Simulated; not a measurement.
**Mg3Sb2: relaxation of cell and atoms with PBE**

Mg3Sb2:

```
Sb Mg
1.0
     4.58200    0.00000    0.00000
    -2.29100    3.96813    0.00000
     0.00000    0.00000    7.24400
Sb Mg
2 3
Direct
  0.66667 0.33333 0.76500
  0.33333 0.66667 0.23500
  0.00000 0.00000 0.00000
  0.66667 0.33333 0.37000
  0.33333 0.66667 0.63000
```

```json
{"Program": "unnamed code", "Task": "relaxation of cell and atoms", "Functional": "PBE", "Potentials or basis": "SPMS NC", "Cutoff": "762 eV (not typed: the program's choice for these potentials)", "k mesh": "7 × 7 × 4", "Occupations": "fermi-dirac, width 0.05 eV", "Spin": "no spin polarisation"}
```

```
Relaxed volume                         : 26.57 Å³/atom
Relaxed cell                           : a = 4.595 Å, b = 4.595 Å, c = 7.266 Å, α = 90.00°, β = 90.00°, γ = 120.00°
Space group after relaxing (to 0.05 Å) : P-3m1 (No. 164)
Energy gained by relaxing              : 7.6 meV/atom
Ionic steps                            : 5
Pressure after relaxing                : 0.0 GPa
Largest force after relaxing           : 0.005 eV/Å
Band gap on the k mesh                 : 0.20 eV, indirect (least direct gap 1.00 eV)
```

Forces on the atoms (eV/Å):
```
Sb   0.000  0.000 -0.005
Sb   0.000  0.000  0.005
Mg   0.000  0.000  0.000
Mg   0.000  0.000 -0.005
Mg   0.000  0.000  0.005
```

Step by step:
```csv
step,energy change (eV),largest force (eV/Å),volume (Å³)
1,0.0000,0.4847,131.71
2,-0.0111,0.3713,133.53
3,-0.0377,0.0296,133.08
4,-0.0379,0.0050,132.85
5,-0.0380,0.0050,132.85
```

Final structure:
```xyz
5
Lattice="4.5946 0.0000 0.0000 -2.2973 3.9791 0.0000 0.0000 0.0000 7.2665" Properties=species:S:1:pos:R:3 pbc="T T T"
Sb    2.2973    1.3264    5.6288
Sb    0.0000    2.6527    1.6377
Mg    0.0000    0.0000    0.0000
Mg    2.2973    1.3264    2.6732
Mg    0.0000    2.6527    4.5933
```

Levels at points of the mesh, in eV from the valence-band top:
```csv
k point,band 28,band 29,band 30,band 31,band 32,band 33
"(0.00, 0.00, 0.00)",-0.39,-0.39,0.00,1.00,1.18,3.05
"(0.00, 0.00, -0.50)",-0.77,-0.73,-0.73,1.74,1.79,2.70
```

It took 39 s on 2 threads of Arm Neoverse V1, on a shared host, peak memory 0.58 GiB.

Caveat: odd divisions of the mesh miss points on the zone boundary, where band edges often lie, so the gap on the mesh can be too wide; the plane-wave basis is chosen anew once the cell has moved, so the energies of steps on either side of that aren't comparable; spin-orbit coupling is left out, which moves the levels of the heavy elements. Expect the measured gap to be larger: semilocal functionals such as PBE lack the derivative discontinuity.
